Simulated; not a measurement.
## Point defect: Tl on a Si site in Si

These are results of DFT PBE, scalar-relativistic, plane waves, PAW, not measurements. Settings: 420 eV cutoff, 2×2×2 k-mesh, Gaussian smearing of 0.01 eV, collinear spin in charge 0 alone.

Host crystal, relaxed:

```
CELL_PARAMETERS angstrom
0.00000 2.73505 2.73505
2.73505 0.00000 2.73505
2.73505 2.73505 0.00000
ATOMIC_POSITIONS crystal
Si 0.75000 0.75000 0.75000
Si 0.50000 0.50000 0.50000
```

Supercell of 16 atoms, rows in host cell vectors: 0 -2 2; 0 0 2; -2 0 2. Atoms relax at the host's cell from a start displaced at random by 0.06 Å near the defect, so other minima may exist. The cell is small, so energies carry finite-size errors of tenths of an eV. The host's Kohn–Sham gap is 0.61 eV. Atoms are taken from and returned to the elements' standard states. Charged cells are corrected for image charges with the computed static dielectric tensor (mean 13.0) and aligned with the host's potential at far atoms (alignment terms reach 0.50 eV; the program doubts the alignment in some charges, where it is up to 0.50 eV). No band-filling term is added, and the Fermi level counts from the host's valence band top.

Spin-orbit coupling is left out, which matters for the bands and energies of heavy elements.

Defect: Tl on a Si site at (0.750, 0.750, 0.750) of the host cell.

Task: What is the formation energy of the neutral defect?

Result: 2.16 eV.

Task: Does the neutral defect carry a moment, and how do its surroundings relax?

Result: It changes the cell's moment by 0.25 μB (a fraction, from partly filled bands). The nearest neighbours before are 4 Si at 2.37 Å; after relaxation the atoms near the site are 3 Si at 2.50 Å, 1 Si at 2.53 Å; the largest move is 0.16 Å.

Task: Charges 0, -1 were computed. Which is stable where in the gap?

Result: Among the charges computed the stable one is 0 at the valence band top and stays so across the gap. In charge 0 the cell has partly filled bands: a level of the defect may be part filled, the carrier may sit in the host's bands, or levels may cross between the k points, so transitions that involve it are doubtful. Levels between neighbouring charges: (0/-1) 0.83 eV.

Cost: 3 runs of about 6.4 core-minutes in all, on Intel Xeon Processor @ 2.10GHz (Emerald Rapids) (shared hosts).